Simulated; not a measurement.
## CsCdCl$_{3}$: do energies and stresses tell the same story?

Method: DFT r2SCAN, scalar-relativistic, plane waves, PAW.

Cutoff 500 eV; k points 6×6×6 on the computed 5-atom cell (Γ-centred); Gaussian smearing, width 0.02 eV; no spin polarisation.

Relaxed cell: Pm-3m, a = 5.257 Å, b = 5.257 Å, c = 5.257 Å, α = 90.00°, β = 90.00°, γ = 90.00°, 5 atoms in the primitive cell. Whether it is the stable form of this composition wasn't checked.

Energies at zero smearing and pressures from the stress tensor, at volumes with shape and atoms relaxed:
```json
{"V (Å³/atom)": "25.574", "E − E(first) (meV/atom)": "0.00", "P (GPa)": "6.24"}
{"V (Å³/atom)": "26.446", "E − E(first) (meV/atom)": "-28.35", "P (GPa)": "4.24"}
{"V (Å³/atom)": "27.318", "E − E(first) (meV/atom)": "-46.77", "P (GPa)": "2.58"}
{"V (Å³/atom)": "28.190", "E − E(first) (meV/atom)": "-56.89", "P (GPa)": "1.18"}
{"V (Å³/atom)": "29.062", "E − E(first) (meV/atom)": "-60.04", "P (GPa)": "0.01"}
{"V (Å³/atom)": "29.933", "E − E(first) (meV/atom)": "-57.35", "P (GPa)": "-0.97"}
{"V (Å³/atom)": "30.805", "E − E(first) (meV/atom)": "-49.78", "P (GPa)": "-1.79"}
{"V (Å³/atom)": "31.968", "E − E(first) (meV/atom)": "-33.46", "P (GPa)": "-2.68"}
```

Q: Check P = −dE/dV between neighbouring volumes, and get the bulk modulus from the pressures alone.

A: With 1 eV/Å³ = 160.2 GPa:
| middle V (Å³/atom) | −ΔE/ΔV (GPa) | mean P (GPa) |
| --- | --- | --- |
| 26.010 | 5.211 | 5.240 |
| 26.882 | 3.385 | 3.410 |
| 27.754 | 1.858 | 1.879 |
| 28.626 | 0.579 | 0.596 |
| 29.497 | -0.494 | -0.479 |
| 30.369 | -1.390 | -1.378 |
| 31.386 | -2.250 | -2.232 |

The two differ by 0.03 GPa at most. The mean of two end pressures misses the average over a step by about ΔV² P″/12, up to 0.03 GPa here; with that taken off 0.00 GPa remains. Around V = 29.062 Å³/atom, the two neighbours give B = −V ΔP/ΔV = 29.062 × 2.15 / 1.744 = 35.8 GPa, against B0 = 35.6 GPa from the Birch–Murnaghan fit of the energies.

Symmetry holds off the tilts and polar distortions that many cubic perovskites undergo.

Wall-clock times with 5 atoms in the input, where recorded: r2SCAN single point (8 runs), 13 to 77 s each; r2SCAN cell relaxation, 33 s. They ran on one thread of Arm Neoverse V1. Launch command: `dft run input.yaml --threads 1 --pin off --max-ram 2560MiB --backend cpu --events-out ev --progress --plain --runs-dir out`. The times give a sense of scale, and aren't a controlled comparison. The hosts were shared, and the program was a development build.
